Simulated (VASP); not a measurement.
# GaP (P1) in VASP: band structure with PW91

Aim: the band structure of GaP with PW91.

Program: VASP 6.6.1. These are calculated values, not measurements. Logs are shortened: lines on timing, memory, paths and dates and some standing lists are left out, and cuts for length are marked.

### 1 Starting point

The typed cell holds 4 atoms: a = 3.854 Å, b = 3.854 Å, c = 6.675 Å, α = 73.22°, β = 73.22°, γ = 60.00°.

### 2 Band structure, PW91

run.py reads:

```python
from ase.calculators.vasp import Vasp
from ase.dft.bandgap import bandgap
from ase.spacegroup import crystal

atoms = crystal(
    ['Ga', 'Ga', 'P', 'P'],
    basis=[[0.44350871, 0.52367805, 0.50171813], [0.94350871, 0.02367805, 0.00171813], [0.54447386, 0.30396586, 0.86984561], [0.81850871, 0.89867805, 0.37671813]],
    spacegroup=1,
    setting=1,
    cellpar=[3.85408551, 3.85408551, 6.67547192, 73.22134512, 73.22134512, 60.0],
    primitive_cell=True,
)
calc = Vasp(
    directory='calc',
    pp='PBE',
    setups='recommended',
    prec='Normal',
    encut=520,
    ediff=1e-07,
    ismear=-1,
    sigma=0.02,
    lreal=False,
    lasph=True,
    nelm=100,
    algo='Normal',
    isif=2,
    lwave=False,
    lcharg=True,
    gga='91',
    kpts=[8, 8, 4],
    gamma=True,
    nbands=26,
)
atoms.calc = calc

print('energy (eV):', atoms.get_potential_energy())
print('free energy (eV):', atoms.get_potential_energy(force_consistent=True))
efermi = calc.get_fermi_level()
print('Fermi level (eV):', efermi)
path = atoms.cell.bandpath(npoints=40, eps=1e-4)
print('path:', path.path)
calc.set(kpts=path.kpts, reciprocal=True, icharg=11, isym=0, lcharg=False)
calc.calculate(atoms)
print('gap on the path (eV):', bandgap(calc, efermi=efermi)[0])
print('direct gap on the path (eV):', bandgap(calc, efermi=efermi, direct=True)[0])
```

Potentials or basis: VASP PAW PBE potentials, release 64 (Ga_d, P).

Run with:

```console
$ python run.py
```

Output:

```text
energy (eV): -13.19796989
free energy (eV): -13.19797251
Fermi level (eV): 5.33050165
path: GLB1,BZGX,QFP1Z,LP
gap on the path (eV): 0.30050000000000043
direct gap on the path (eV): 0.8948
```

OUTCAR:

```text
ENCUT = 520.000000
   EDIFF = 1.00e-07
   GGA = 91
   PREC = Normal
   ICHARG = 11
   ISIF = 2
   ISMEAR = -1
   ISYM = 0
   NELM = 100
   LASPH = .TRUE.
   LREAL = .FALSE.

 ion  position               nearest neighbor table
   1  0.444  0.524  0.502-   4 2.36   4 2.36   4 2.36   3 2.43
   2  0.944  0.024  0.002-   3 1.70   4 2.36   3 2.76   3 2.84
   3  0.544  0.304  0.870-   2 1.70   1 2.43   2 2.76   2 2.84
   4  0.819  0.899  0.377-   1 2.36   1 2.36   2 2.36   1 2.36

IMPORTANT INFORMATION: All symmetrisations will be switched off!
NOSYMM: (Re-)initialisation of all symmetry stuff for point group C_1.

----------------------------------------------------------------------------------------

                                     Primitive cell

  volume of cell :      80.9616

  direct lattice vectors                    reciprocal lattice vectors
     3.854085510  0.000000000  0.000000000     0.259464923 -0.149802143 -0.052963056
     1.927042755  3.337735960  0.000000000     0.000000000  0.299604286 -0.052963056
     1.927042755  1.112578653  6.293695283     0.000000000  0.000000000  0.158889167

  length of vectors
     3.854085510  3.854085510  6.675471920     0.304249591  0.304249591  0.158889167

  position of ions in fractional coordinates (direct lattice)
     0.443508710  0.523678050  0.501718130
     0.943508710  0.023678050  0.001718130
     0.544473860  0.303965860  0.869845610
     0.818508710  0.898678050  0.376718130

  ion indices of the primitive-cell ions
   primitive index   ion index
                 1           1
                 2           2
                 3           3
                 4           4

----------------------------------------------------------------------------------------

[... 80 lines left out ...]
   LEPSILON=     F    determine dielectric tensor
   LRPA    =     F    only Hartree local field effects (RPA)
 non-spin polarized calculation
  energy-cutoff  :      520.00
  volume of cell :       80.96
 maximum number of plane-waves:      2203

 number of electron      36.0000030 magnetization

 Free energy of the ion-electron system (eV)
  ---------------------------------------------------
  ext. energy  EPLUGINS =         0.00000000
  ---------------------------------------------------
  free energy    TOTEN  =       -10.82004095 eV

  energy without entropy =      -10.82002169  energy(sigma->0) =      -10.82003132

 E-fermi :   5.3590     XC(G=0):  -9.8707

 val. band max:        5.2088905811   @ k =   0.0000   0.0000   0.5000
 cond. band min:       5.5094094425   @ k =   0.0000  -0.5000   0.0000
 fundamental gap:      0.3005188615
 Fermi energy:         5.3590141979

 k-point     1 :       0.0000    0.0000    0.0000
  band No.  band energies     occupation
      1     -11.8885      2.00000
      2     -11.1060      2.00000
      3     -11.0818      2.00000
      4     -10.7185      2.00000
      5     -10.6842      2.00000
      6     -10.2705      2.00000
[... 685 lines left out ...]
     25      10.8696      0.00000
     26      12.1725      0.00000

 [... further k-points ...]

------------------------ aborting loop because EDIFF is reached ----------------------------------------

  FORCE on cell =-STRESS in cart. coord.  units (eV):
  Direction    XX          YY          ZZ          XY          YZ          ZX
  --------------------------------------------------------------------------------------
  -------------------------------------------------------------------------------------
  Total       23.3078709     12.2256491     10.5051803     -9.7907743     -7.8324931     10.6043763
  in kB      461.2476325    241.9376582    207.8906979   -193.7530663   -154.9999532    209.8537232
  external PRESSURE =     303.6919962 kB  Pullay stress =       0.0000000 kB

 VOLUME and BASIS-vectors are now :
 -----------------------------------------------------------------------------
  energy-cutoff  :      520.00
  volume of cell :       80.96
      direct lattice vectors                 reciprocal lattice vectors
     3.854085510  0.000000000  0.000000000     0.259464923 -0.149802143 -0.052963056
     1.927042755  3.337735960  0.000000000     0.000000000  0.299604286 -0.052963056
     1.927042755  1.112578653  6.293695283     0.000000000  0.000000000  0.158889167

 POSITION                                       TOTAL-FORCE (eV/Angst)
 -----------------------------------------------------------------------------------
      3.68530      2.30610      3.15766         0.501875     -0.279391      0.484144
      3.68530      0.08094      0.01081        14.957030     -9.641595      9.635367
      4.36043      1.98233      5.47454       -15.619974     10.123769     -9.823425
      5.61235      3.41868      2.37095         0.161069     -0.202784     -0.296086
 -----------------------------------------------------------------------------------
    total drift:                                0.064728      0.104342     -0.188532

  FREE ENERGIE OF THE ION-ELECTRON SYSTEM (eV)
  ---------------------------------------------------
  free  energy   TOTEN  =       -10.8200409498 eV

  energy  without entropy=      -10.8200216878  energy(sigma->0) =      -10.82003132
```

INCAR:

```text
ENCUT = 520.000000
SIGMA = 0.020000
EDIFF = 1.00e-07
ALGO = Normal
GGA = 91
PREC = Normal
ICHARG = 11
ISIF = 2
ISMEAR = -1
ISYM = 0
NBANDS = 26
NELM = 100
LASPH = .TRUE.
LCHARG = .FALSE.
LWAVE = .FALSE.
LREAL = .FALSE.
```

Run time: 74 s. Hardware: 1 thread of Intel Xeon 6975P-C (Granite Rapids), shared host; peak memory 0.19 GiB.

What came out:

| Item | Value |
| --- | --- |
| Band gap along the path | 0.30 eV, indirect (least direct gap 0.89 eV) |

Levels at the corners of the path, in eV from the Fermi level:
| point | band 14 | band 15 | band 16 | band 17 | band 18 | band 19 | band 20 | band 21 | band 22 | band 23 |
| --- | --- | --- | --- | --- | --- | --- | --- | --- | --- | --- |
| Γ | -2.33 | -1.64 | -1.57 | -0.46 | -0.38 | 0.75 | 0.90 | 2.54 | 3.06 | 3.42 |
| L | -5.80 | -4.62 | -3.90 | -2.90 | -1.61 | 0.18 | 1.36 | 3.21 | 4.70 | 5.11 |
| B1 | -6.26 | -4.75 | -4.03 | -3.30 | -2.71 | 1.06 | 2.18 | 4.09 | 4.92 | 5.91 |
| B | -6.36 | -4.74 | -3.94 | -3.32 | -2.66 | 1.02 | 2.15 | 4.04 | 4.96 | 5.92 |
| Z | -4.76 | -1.83 | -1.75 | -1.45 | -0.12 | 0.77 | 1.16 | 2.38 | 3.49 | 4.37 |
| Γ | -2.33 | -1.64 | -1.57 | -0.46 | -0.38 | 0.75 | 0.90 | 2.54 | 3.06 | 3.42 |
| X | -6.20 | -4.98 | -4.37 | -3.35 | -2.31 | 1.56 | 2.44 | 3.63 | 4.70 | 5.38 |
| Q | -6.23 | -4.83 | -3.82 | -3.42 | -2.87 | 0.70 | 3.15 | 3.44 | 5.04 | 5.87 |
| F | -6.98 | -3.79 | -3.37 | -2.69 | -1.64 | 0.60 | 1.17 | 2.09 | 3.91 | 4.75 |
| P1 | -6.68 | -4.03 | -3.29 | -2.66 | -1.77 | 0.40 | 1.33 | 2.79 | 4.18 | 4.42 |
| Z | -4.76 | -1.83 | -1.75 | -1.45 | -0.12 | 0.77 | 1.16 | 2.38 | 3.49 | 4.37 |
| L | -5.80 | -4.62 | -3.90 | -2.90 | -1.61 | 0.18 | 1.36 | 3.21 | 4.70 | 5.11 |
| P | -6.48 | -3.77 | -3.14 | -2.82 | -1.40 | 0.33 | 1.01 | 1.71 | 2.90 | 5.07 |

Caveat: the log is that of the step along the path at fixed density, whose energy, stress, charges and moments have no meaning; the PAW data sets were made with another functional, which shifts forces and pressure a little.
